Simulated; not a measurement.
Convergence of CoSn₂ with the k-point mesh

The calculation used DFT PBEsol, scalar-relativistic, plane waves, PAW.

```
CELL_PARAMETERS angstrom
-3.17606 3.16811 2.74665
3.14058 -3.16117 2.69717
3.19894 3.18405 -2.73855
ATOMIC_POSITIONS crystal
Co 0.24831 0.25155 0.00900
Co 0.75115 0.75292 0.98958
Sn 0.65680 0.15356 0.80466
Sn 0.15785 0.34069 0.49997
Sn 0.32235 0.82891 0.18393
Sn 0.85047 0.65691 0.50313
```

| Quantity | Value |
| --- | --- |
| plane-wave cutoff | 420 eV |
| occupation rule | Gaussian smearing, 0.1 eV |
| spin treatment | unpolarised |

The atoms are held and the k-point mesh is swept. Energies are extrapolated to zero smearing and count from the reference run, 8×8×6. The cell was strained and its atoms displaced at random, so that forces don't vanish. The meshes are Γ-centred. Pressure is positive in compression.

Times are rough; the reference took 99 s on 1 thread of Intel(R) Xeon(R) Platinum 8488C (Sapphire Rapids), with other jobs on the host, peak memory 0.98 GiB.

Task: Tried: 1×1×1, 2×2×2, 4×4×4, 6×6×4, 8×8×6. From which k-point mesh on does the energy per atom stay within 100, 10 and 1 meV of the reference?

Result: 2×2×2 for 100 meV, 4×4×4 for 10 meV, 6×6×4 for 1 meV. The reference itself isn't shown to be converged. At 4×4×4, where the energy is within 10 meV, force components still miss by up to 0.057 eV/Å, where the largest force is 1.324 eV/Å.

```tsv
mesh	ΔE (meV/atom)	P (GPa)	largest change of a force component (eV/Å)	irreducible points	wall time (s)
1×1×1	1036	4.66	0.764	1	1.5
2×2×2	-12.7	-3.73	0.409	8	2.8
4×4×4	2.66	-2.51	0.057	36	15
6×6×4	-0.76	-2.63	0.028	76	30
8×8×6	0.00	-2.68	0.000	196	99
```

7 further runs of this set didn't finish or converge.